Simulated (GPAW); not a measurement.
Write an ASE script for GPAW 26.7.0 that does the following.

- Task: single point
- Functional: PBEsol
- Potentials or basis: PAW data sets generated in the run's folder for this functional
- Cutoff: 450 eV
- Basis: pw
- k mesh: 6 × 6 × 3
- Occupations: fermi-dirac, width 0.05 eV
- Spin: collinear spin, ferromagnetic start
- Starting moments: [0.0, 0.0, 5.0] μB
- Maxiter: 120
- Convergence: default

MnI2:

```
I Mn
1.0
     4.16000    0.00000    0.00000
    -2.08000    3.60267    0.00000
     0.00000    0.00000    6.82000
I Mn
2 1
Direct
  0.66667 0.33333 0.75000
  0.33333 0.66667 0.25000
  0.00000 0.00000 0.00000
```

The input as run:

run.py

```python
from ase import Atoms
from ase.dft.bandgap import bandgap
from ase.io import write
from ase.units import GPa
from gpaw import GPAW, PW, setup_paths

setup_paths.insert(0, '.')

atoms = Atoms(['I', 'I', 'Mn'],
              cell=[[4.16, 0.0, 0.0],
                    [-2.08, 3.6026656797, 0.0],
                    [0.0, 0.0, 6.82]],
              scaled_positions=[[0.6666666667, 0.3333333333, 0.75],
                                [0.3333333333, 0.6666666667, 0.25],
                                [0.0, 0.0, 0.0]],
              pbc=True)
atoms.set_initial_magnetic_moments([0.0, 0.0, 5.0])

calc = GPAW(mode=PW(450),
            xc='PBEsol',
            kpts={'size': (6, 6, 3), 'gamma': True},
            occupations={'name': 'fermi-dirac', 'width': 0.05},
            nbands=27,
            maxiter=120,
            txt='gpaw.txt')
atoms.calc = calc
energy = atoms.get_potential_energy()
forces = atoms.get_forces()
stress = atoms.get_stress()
calc.write('gs.gpw')
write('result.traj', atoms)
print(f'Energy: {energy:.6f} eV')
print('Forces (eV/A):')
print(forces.round(4))
print('Stress (GPa):', (stress / GPa).round(3))
print('Moments:', calc.get_magnetic_moments().round(3))
print('Fermi level:', round(calc.get_fermi_level(), 4), 'eV')
print(f'Gap: {bandgap(calc)[0]:.4f} eV, direct: {bandgap(calc, direct=True)[0]:.4f} eV')
```

Potentials or basis: PAW data sets generated in the run's folder for this functional, pw.

Command:

```bash
$ gpaw-setup -f PBEsol I Mn
$ OMP_NUM_THREADS=1 python run.py
```

It gave:

The pressure is -2.4 GPa. The largest force is 0.514 eV/Å, the band gap on the k mesh is 1.12 eV, indirect (least direct gap 1.23 eV) and the net moment is 5.00 μB per cell. The site moments are I +0.08; Mn +4.28 μB.

Caveat: the cutoff is short for stress and forces, so pressures can be off by a GPa or more; spin-orbit coupling is left out, which moves the levels of the heavy elements; an odd mesh through Γ misses points on the zone boundary, where band edges often lie; the cell's inner coordinates are idealised or old, which leaves forces on the atoms; this functional lacks dispersion, which binds the layers, so the pressure and a relaxed spacing across them are unreliable.

It took 76 s on 1 thread of Arm Neoverse N1, with other jobs on the host, peak memory 0.2 GiB.
